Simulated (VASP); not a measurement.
The system is TlF.

```
Tl F
1.0
     0.00000    2.74750    3.04000
     2.59000    0.00000    3.04000
     2.59000    2.74750    0.00000
Tl F
1 1
Direct
  0.00000 0.00000 0.00000
  0.50000 0.50000 0.50000
```

Base run:

```yaml
Program: VASP 6.6.1
Functional: PBEsol
Potentials_or_basis: VASP PAW PBE potentials, release 64 (Tl_d, F)
Cutoff: 520 eV
k_mesh: 9 × 9 × 9
Occupations: fermi-dirac, width 0.01 eV
Spin: no spin polarisation
```

Its results: band gap on the k mesh 2.15 eV, direct; pressure 0.5 GPa.

Q: The run is repeated on the same cell with these changes: functional from PBEsol to PBE. What comes out?

A: Band gap on the k mesh 2.27 eV, direct; pressure 3.6 GPa.

PBE binds less tightly than PBEsol, so the same cell stands under more pressure.

Caveats: spin-orbit coupling is left out, which as a rule narrows the gap of such compounds by several tenths of an eV; an odd mesh through Γ misses points on the zone boundary, where band edges often lie; the PAW data sets were made with another functional, which shifts forces and pressure a little (some runs).

Wall-clock times with 2 atoms in the input: PBE single point, 67 s; PBEsol single point, 72 s. They ran on one MPI rank of Intel Xeon Platinum 8488C (Sapphire Rapids). Launch command: `mpirun -np 1 vasp_std > vasp.out`. The times give a sense of scale, and aren't a controlled comparison. The hosts were shared with other jobs.
